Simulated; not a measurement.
Input and command of a calculation (plane waves; scalar-relativistic PAW potentials unless the input names others):

```yaml
crystal:
  lattice:
    - [4.6234340652, 0.0, 0.0]
    - [0.0, 4.6234340652, 0.0]
    - [0.0, 0.0, 4.6234340652]
  atoms:
    - { symbol: Cs, position: [0.0, 0.0, 0.0] }
    - { symbol: Cd, position: [0.5, 0.5, 0.5] }
    - { symbol: F, position: [0.0, 0.5, 0.5] }
    - { symbol: F, position: [0.5, 0.0, 0.5] }
    - { symbol: F, position: [0.5, 0.5, 0.0] }
basis:
  ecutwfc: 420
kpoints:
  mp_grid: { grid: [6, 6, 6] }
hamiltonian:
  xc: pbe
scf:
  occupations: { method: fermi_dirac, width: 0.3 }
  n_extra_bands: 0
  max_iter: 50
output:
  forces: true
  eigenvalues: true
  stress: true
```

```bash
dft run input.yaml --threads 1 --pin off --max-ram 1331MiB --backend cpu --events-out ev --progress --plain --runs-dir out
```

Task: What is wrong with this input?

Result: The program refuses it, because of too few bands (scf.n_extra_bands: not typed → 0). Also changed, but not at fault: scf.occupations: {"method": "gaussian", "width": 0.02} → {"method": "fermi_dirac", "width": 0.3}. With the sound run's settings it is accepted.

Abridged log:
```
Error: inconsistent input (scf.n_extra_bands, scf.occupations.method): n_bands = 25 leaves no empty band above the 25 bands per channel that the deck's 50 electrons occupy, and the occupations search for the Fermi level (a smearing at a finite width, or tetrahedra): a level found among occupied bands alone can fill a metal as an insulator; raise scf.n_extra_bands until at least 26 bands are solved (omitted, it auto-derives to 33) (see scf.n_extra_bands in the input reference)
```